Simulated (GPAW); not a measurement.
A calculation with GPAW 26.7.0 of TiGa (ASE script, structure typed inline):

run.py

```python
from ase import Atoms
from ase.dft.bandgap import bandgap
from ase.io import write
from ase.units import Bohr, GPa
from gpaw import GPAW, PW
from gpaw.elf import elf_from_dft_calculation

atoms = Atoms(['Ga', 'Ti'],
              cell=[[2.7959607906, 0.0, 0.0],
                    [0.0, 2.7959607906, 0.0],
                    [0.0, 0.0, 3.95288802]],
              scaled_positions=[[0.0, 0.0, 0.0],
                                [0.5, 0.5, 0.5]],
              pbc=True)

calc = GPAW(mode=PW(600),
            xc='PBE',
            kpts={'size': (9, 9, 7), 'gamma': True},
            occupations={'name': 'fermi-dirac', 'width': 0.05},
            nbands=17,
            convergence={'density': 1e-05, 'energy': 1e-05},
            maxiter=150,
            txt='gpaw.txt')
atoms.calc = calc
energy = atoms.get_potential_energy()
forces = atoms.get_forces()
stress = atoms.get_stress()
calc.write('gs.gpw')
write('result.traj', atoms)
print(f'Energy: {energy:.6f} eV')
print('Forces (eV/A):')
print(forces.round(4))
print('Stress (GPa):', (stress / GPa).round(3))
print('Fermi level:', round(calc.get_fermi_level(), 4), 'eV')
print(f'Gap: {bandgap(calc)[0]:.4f} eV, direct: {bandgap(calc, direct=True)[0]:.4f} eV')

# fields on the real-space grid
write('density.cube', atoms, data=calc.get_pseudo_density() * Bohr**3)
write('potential.cube', atoms, data=calc.get_electrostatic_potential())
write('elf.cube', atoms, data=elf_from_dft_calculation(calc).data)
```

Potentials or basis: GPAW PAW data sets (gpaw-data 1.2.1), pw.

The run is started by

```bash
$ OMP_NUM_THREADS=1 python run.py
```

The cell comes from a database or a generator and needn't be the stable form of this composition.

Problem. Write the same calculation in another form: cli, Cartesian positions.

Solution. As run:

The input TiGa.xyz:

```xyz
2
Lattice="2.7959607906 0.0000000000 0.0000000000 0.0000000000 2.7959607906 0.0000000000 0.0000000000 0.0000000000 3.9528880200" Properties=species:S:1:pos:R:3 pbc="T T T"
Ga     0.0000000000      0.0000000000      0.0000000000
Ti     1.3979803953      1.3979803953      1.9764440100
```

Potentials or basis: GPAW PAW data sets (gpaw-data 1.2.1), pw.

Run with:

```bash
$ OMP_NUM_THREADS=1 gpaw run TiGa.xyz -p 'mode=PW(600),xc=PBE,kpts={size:(9,9,7),gamma:True},occupations={name:fermi-dirac,width:0.05},nbands=17,convergence={density:1e-05,energy:1e-05},maxiter=150,txt=gpaw.txt' --properties efs -w gs.gpw
```

Both were run:

|  | ASE script, structure typed inline | cli, Cartesian positions |
| --- | --- | --- |
| Pressure | 2.7 GPa | 2.7 GPa |
| Band gap on the k mesh | none (metal or under the smearing width) | none (metal or under the smearing width) |

Keys that steer only the numerical path or the files written may differ.

Cost: two timed runs behind this (PBE single point; inputs of 2 atoms) took 13 s of wall time each, on one thread of Arm Neoverse V2. The hosts were shared, so the times are rough.
